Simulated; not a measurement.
**PbO: a relaxation**

This session takes PbO and sets out to relax the bulk.

Computed with an electronic-structure code (DFT PBE+D3(BJ), scalar-relativistic, plane waves, PAW, unless a step's input says otherwise).

2 further runs of the same task are left out: 2 that didn't finish.

## (1) The structure to begin with

The structure is orthorhombic, space group Pca2_1 (No. 29). Conventional cell: a = 5.791 Å, b = 5.955 Å, c = 5.452 Å, α = 90.00°, β = 90.00°, γ = 90.00°. O (site symmetry 1) has 3 Pb at 2.25 to 2.26 Å as nearest neighbours. Pb (site symmetry 1) has 3 O at 2.25 to 2.26 Å as nearest neighbours.

As a file:

```cif
data_structure
_symmetry_space_group_name_H-M 'Pca2_1'
_symmetry_Int_Tables_number 29
_cell_length_a 5.7908
_cell_length_b 5.9551
_cell_length_c 5.4517
_cell_angle_alpha 90.000
_cell_angle_beta 90.000
_cell_angle_gamma 90.000
_cell_volume 188.00
loop_
_atom_site_label
_atom_site_type_symbol
_atom_site_symmetry_multiplicity
_atom_site_Wyckoff_symbol
_atom_site_fract_x
_atom_site_fract_y
_atom_site_fract_z
_atom_site_occupancy
O1 O 4 a 0.11567 0.38448 0.86705 1
Pb1 Pb 4 a 0.47408 0.27863 0.75248 1
```

The structure comes from the Materials Project (structure only).

(A quick probe on a coarse mesh, which set the mesh and smearing, is not shown.)

## (3) Full relaxation

The input, input.yaml:

```yaml
crystal:
  lattice:
    - [5.7907904808, 0.0, 0.0]
    - [0.0, 5.9551204944, 0.0]
    - [0.0, 0.0, 5.4517004526]
  atoms:
    - { symbol: O, position: [0.115667, 0.384477, 0.86705] }
    - { symbol: O, position: [0.615667, 0.615523, 0.86705] }
    - { symbol: O, position: [0.384333, 0.384477, 0.36705] }
    - { symbol: O, position: [0.884333, 0.615523, 0.36705] }
    - { symbol: Pb, position: [0.474081, 0.278627, 0.752484] }
    - { symbol: Pb, position: [0.974081, 0.721373, 0.752484] }
    - { symbol: Pb, position: [0.525919, 0.721373, 0.252484] }
    - { symbol: Pb, position: [0.025919, 0.278627, 0.252484] }
basis:
  ecutwfc: 420
kpoints:
  mp_grid: { grid: [6, 6, 6] }
hamiltonian:
  xc: pbe
  dispersion: d3bj
scf:
  occupations: { method: gaussian, width: 0.02 }
output:
  forces: true
  stress: true
  eigenvalues: true
relax:
  adjacent_minimum: "off"
  f_tol: 0.005
  max_steps: 80
  cell: { stress_tol: 0.05 }
```

Launch:

```sh
$ dft run input.yaml --threads 4 --pin off --max-ram 10240MiB --backend cpu --events-out ev --progress --plain --runs-dir out
```

The session goes on with these runs: second relaxation.

**Question.** What will these runs give? Wanted: bulk: relaxed cell; bulk: volume.

As calculated:

| quantity | value |
| --- | --- |
| bulk: relaxed cell | a = 5.886 Å, b = 5.545 Å, c = 4.792 Å, α = 90.00°, β = 90.00°, γ = 90.00° |
| bulk: space group (0.01 Å) | Pbcm (No. 57) |
| bulk: volume | 19.55 Å³/atom |

What this shows: Relaxation lowered the bulk's volume by 16.8 %. The shape changed too: the edges of the input's cell moved by -4.2, -1.2, -12.1 %. These runs have no spin-orbit coupling; with Pb it would split and shift bands.

Cost: 4 timed runs behind this (inputs of 8 atoms; 1 unconverged or failed) lasted 6.8 s to 3.7 min of wall time each, on 4 threads of Intel Xeon Platinum 8488C (Sapphire Rapids). For example: PBE+D3(BJ) single point, 6.8 s; PBE+D3(BJ) cell relaxation (2 runs), 20 s to 3.7 min each. This isn't a like-for-like benchmark. The hosts were shared with other jobs. The program was a development build.
